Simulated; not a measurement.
FeNi (P4/mmm); Fe2 tilted by 120° from z and held.

```xyz
4
Lattice="2.5330 2.5330 0.0000 0.0000 0.0000 3.5820 2.5330 -2.5330 0.0000" Properties=species:S:1:pos:R:3 pbc="T T T"
Fe    0.0000    0.0000    0.0000
Fe    2.5330    0.0000    0.0000
Ni    1.2665    1.2665    1.7910
Ni    1.2665   -1.2665    1.7910
```

The source of the geometry is a structure as deposited in COD, repeated to hold the magnetic orders; atoms and cell stay fixed.

Settings: LDA, 10×10×10 k mesh, Fermi–Dirac smearing of 0.08 eV. PAW means the program on its default frozen-core files. Site moments are integrated in spheres about the atoms. Start moments (μB): Fe1 2.6, Fe2 2.6, Ni3 0.7, Ni4 0.7.

Iteration by iteration:

```
iteration  Harris–Foulkes energy less the last (meV)  density residual (eV)  ∫|m| (μB)
        1                                   -358.431                7.6e+00     5.6417
        2                                   -595.830                1.4e+01     5.2556
        3                                    -38.641                1.6e+00     5.5990
        4                                    -71.925                2.3e+00     5.4673
        5                                    -16.296                3.9e-02     5.4537
        6                                    -22.147                8.4e-03     5.4196
        7                                    -29.357                1.0e-02     5.3718
        8                                    -29.043                7.1e-03     5.3319
        9                                    -29.383                2.7e-04     5.3307
       10                                    -29.595                1.7e-03     5.3307
       11                                    -29.194                1.4e-04     5.3272
       12                                    -29.537                4.3e-04     5.3242
       13                                    -29.356                9.0e-04     5.3222
       14                                    -29.368                3.8e-05     5.3218
       15                                    -29.333                2.7e-06     5.3220
       16                                    -29.341                1.6e-05     5.3211
       17                                    -29.333                2.1e-06     5.3211
       18                                    -29.300                1.5e-06     5.3210
       19                                    -29.316                2.4e-07     5.3209
       20                                    -29.321                2.6e-07     5.3209
       21                                    -29.317                1.1e-08     5.3208
       22                                    -71.265                6.8e-03     5.2307
       23                                    -19.909                2.1e-01     5.2979
       24                                    -18.885                2.0e-01     5.2972
       25                                    -16.774                1.6e-01     5.2977
       26                                    -13.539                8.7e-02     5.2991
       27                                    -10.626                4.8e-02     5.2970
       28                                     -5.507                1.7e-02     5.2867
       29                                      0.196                3.6e-03     5.2502
       30                                     -3.057                1.8e-04     5.2297
       31                                     -2.917                9.5e-05     5.2277
       32                                     -3.561                4.2e-04     5.2212
       33                                     -1.104                2.3e-03     5.2213
       34                                     -0.911                1.5e-02     5.2233
       35                                     -0.093                1.5e-04     5.2202
       36                                     -0.050                1.0e-05     5.2212
       37                                     -0.073                6.1e-06     5.2193
       38                                      0.024                1.1e-05     5.2175
       39                                      0.017                1.9e-05     5.2172
       40                                      0.001                5.3e-07     5.2170
       41                                      0.007                1.2e-07     5.2169
       42                                      0.000                1.3e-08     5.2170
```

Site moments (μB): Fe1 (0.00, 0.00, 2.32); Fe2 (2.00, 0.00, -1.16); Ni3 (0.00, 0.00, 0.17); Ni4 (0.00, 0.00, 0.17). Cell moment 2.48 μB.

The PAW files were made with PBE; the program remakes their cores once for the run's functional and then keeps them frozen. The runs typed with the search for lower states off end where their start leads. None of this fixes the real material's magnetic order: only patterns that fit the cell were computed, at zero temperature, with a functional that can overstate moments.

Cost: the run behind this (4 atoms in its input) took 3.2 min of wall time on 2 threads of Arm Neoverse V1, with a peak memory of 0.94 GiB. Command: `dft run input.yaml --threads 2 --pin off --max-ram 6144MiB --backend cpu --events-out ev --progress --plain --runs-dir out`. The host was shared, and the program was a development build.
